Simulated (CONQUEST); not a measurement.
## AgCl (Chlorargyrite) under changes of volume

One of the cells (20.458 Å³/atom); the others are scaled copies at fixed shape and fractional positions:

```
CELL_PARAMETERS angstrom
3.86787 0.00000 0.00000
0.00000 3.86787 0.00000
0.00000 0.00000 5.47000
ATOMIC_POSITIONS crystal
Ag 0.00000 0.00000 0.00000
Ag 0.50000 0.50000 0.50000
Cl 0.00000 0.00000 0.50000
Cl 0.50000 0.50000 0.00000
```

* Program: CONQUEST 1.3
* Functional: PBE
* Potentials or basis: PseudoDojo NC PBE, DZP, grid of 40 × 40 × 60 points
* k mesh: 7 × 7 × 5
* Occupations: fermi-dirac, width 0.05 eV
* Spin: no spin polarisation

```tsv
volume (Å³/atom)	energy over the lowest point (meV/atom)	pressure (GPa)	gap on the mesh (eV)
19.231	?	?	?
19.640	61.03	7.9	1.20
20.049	42.66	6.6	1.18
20.458	27.27	5.6	1.18
20.868	14.93	4.1	1.18
21.277	6.11	2.9	1.17
21.686	0.00	2.0	1.17
```

Task: What does the run at 19.231 Å³/atom give?

Result: Energy over the lowest point 83.70 meV/atom; pressure 10.0 GPa; gap on the mesh 1.21 eV.

Worked out: A Birch-Murnaghan fit of order 3 (a polynomial in V^(-2/3)) to the other rows has its minimum at 22.28 Å³/atom, just outside them, with B0 = V·E''(V) = 63 GPa (rough, since the energies scatter). It gives 82.53 meV/atom at 19.231 Å³/atom, against the run's 83.70, and -dE/dV = 9.0 GPa, against 10.0. A parabola through the other rows of the gap, of slope -0.637 eV per unit of ln V there, extrapolates to 1.21 eV, against the run's 1.21.

Energies are extrapolated to zero smearing.

Caveats: an odd mesh through Γ misses points on the zone boundary, where band edges often lie; the basis of atomic orbitals isn't converged, which shifts pressures, moduli and gaps; the run breaks the cell's symmetry a little (some runs). Spin-orbit coupling on Ag is left out.

Run times: 7 timed runs behind this (PBE equation of state) took 59 to 69 s of wall time each (median 62 s), on one thread of Intel Xeon Platinum 8259CL (Skylake/Cascade Lake). Launch command: `Conquest`. The hosts were shared, so the times are rough.
